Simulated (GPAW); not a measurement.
CuPt, 2 atoms in the cell. The typed cell holds 2 atoms: a = 4.527 Å, b = 4.527 Å, c = 4.527 Å, α = 35.03°, β = 35.03°, γ = 35.03°. The cell comes from a database or a generator and needn't be the stable form of this composition. The cell isn't the ideal one: atoms moved at random, drawn with an rms of 0.05 Å.

| Property | Result |
| --- | --- |
| Program | GPAW 26.7.0 |
| Task | single point |
| Functional | PBE |
| Potentials or basis | GPAW PAW data sets (gpaw-data 1.2.1) |
| Cutoff | 600 eV |
| Basis | pw |
| k mesh | 11 × 11 × 11 |
| Occupations | fermi-dirac, width 0.05 eV |
| Spin | no spin polarisation |
| Maxiter | 150 |

Potentials or basis: GPAW PAW data sets (gpaw-data 1.2.1), pw.

Run with:

```console
$ OMP_NUM_THREADS=1 python run.py
```

Hardware: 1 thread of Intel(R) Xeon(R) Platinum 8488C (Sapphire Rapids), on a shared host.

Task: How long does it take, and how much memory?

Result: Run time: 9.7 min on 1 thread of Intel(R) Xeon(R) Platinum 8488C (Sapphire Rapids), on a shared host, peak memory 0.54 GiB. Counts: scf iterations 12, plane waves 941, bands 26, k points 666.
